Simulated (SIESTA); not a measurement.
The system is Fe2O3 (Hematite).

```xyz
10
Lattice="2.5190 1.4543 4.5907 -2.5190 1.4543 4.5907 0.0000 -2.9087 4.5907" Properties=species:S:1:pos:R:3 pbc="T T T"
Fe    0.0000    0.0000    4.8932
Fe    0.0000    0.0000    1.9928
Fe    0.0000    0.0000    8.8788
Fe    0.0000    0.0000   11.7792
O     0.7706   -1.5740    8.0337
O    -1.7484    0.1197    8.0337
O     0.9779    1.4543    8.0337
O    -0.7706    1.5740    5.7383
O     1.7484   -0.1197    5.7383
O    -0.9779   -1.4543    5.7383
```

Base run:

| Quantity | Value |
| --- | --- |
| Program | SIESTA 5.4.2 |
| Functional | PBE |
| Potentials or basis | PseudoDojo 0.4 standard (PBE files) |
| Basis | TZP (energy shift 0.002 Ry) |
| Grid cutoff | 800 Ry |
| Energy shift | 0.002 Ry |
| k mesh | 5 × 5 × 5 |
| Occupations | fermi-dirac, width 0.05 eV |
| Spin | collinear spin, ferromagnetic start |
| Starting moments | [3.0, 3.0, 3.0, 3.0, 0.0, 0.0, 0.0, 0.0, 0.0, 0.0] μB |

Its results: band gap on the k mesh none (metal or under the smearing width); pressure 0.8 GPa; net moment 15.60 μB per cell; site moments Fe +3.55; O +0.23 μB; largest force 0.670 eV/Å.

Problem. The run is repeated on the same cell with these changes: basis from TZP (energy shift 0.002 Ry) to TZDP (energy shift 0.002 Ry). What comes out?

Solution. Band gap on the k mesh none (metal or under the smearing width); pressure 1.3 GPa; net moment 15.84 μB per cell; site moments Fe +3.62; O +0.22 μB; largest force 0.706 eV/Å.

Caveats: semicore shells carry a single zeta, which can move pressures by several GPa and volumes by a few percent; the basis of atomic orbitals isn't converged, which shifts pressures, moduli and gaps; semilocal functionals often make such compounds metallic where correlation or magnetic order opens a gap, which also shifts bond lengths; only a ferromagnetic start was run, and an antiferromagnetic order may lie lower in energy.

Not every run made on this cell is shown here.

Cost: of two timed runs behind this (PBE band structure; inputs of 10 atoms), the shorter took 10 min of wall time and the longer 13 min, on one thread of Arm Neoverse V1 or Arm Neoverse V2. Launch command of the longer: `siesta < Fe2O3.fdf > Fe2O3.out 2>&1`. The hosts were shared, so the times are rough.
